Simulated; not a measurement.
## What DFT gives for YPb3

```
Y Pb
1.0
     4.84388    0.00000    0.00000
     0.00000    4.84388    0.00000
     0.00000    0.00000    4.84388
Y Pb
1 3
Direct
  0.00000 0.00000 0.00000
  0.00000 0.50000 0.50000
  0.50000 0.00000 0.50000
  0.50000 0.50000 0.00000
```

Method: PBE, no spin polarisation; PAW, plane waves to 420 eV, 7×7×7 Γ-centred mesh, fermi-dirac occupations (width 0.1 eV), atoms fixed.

**Forces.** The forces vanish by the symmetry of the sites.
**Charges.** Bader charges in e: Y +1.41, Pb -0.47. In the mean Y gives up most and Pb takes most.
**Electronic structure.** It is a metal, with about 2.4 states/eV a cell as the mean within 0.25 eV of the Fermi level, mostly Pb p (57 %) and Y d (29 %).
**Contacts.** Y–Pb at 3.43 Å: least valence density 0.12 e/Å³ and ELF 0.15 there. Pb–Pb at 3.43 Å: least valence density 0.14 e/Å³ and ELF 0.23 there. Both are smooth PAW fields, read partly inside the augmentation spheres.
**Formation energy.** -0.30 eV an atom against the elements' usual phases (free molecules for gases, crystals otherwise, with no correction for O₂ or N₂), so it is bound against them; other compounds may still compete. Relaxing would lower it.

Origin: a database entry at a rescaled volume.

Cost: the run behind this (4 atoms in its input) needed 17 s on one thread (processor not recorded). The program was a development build.
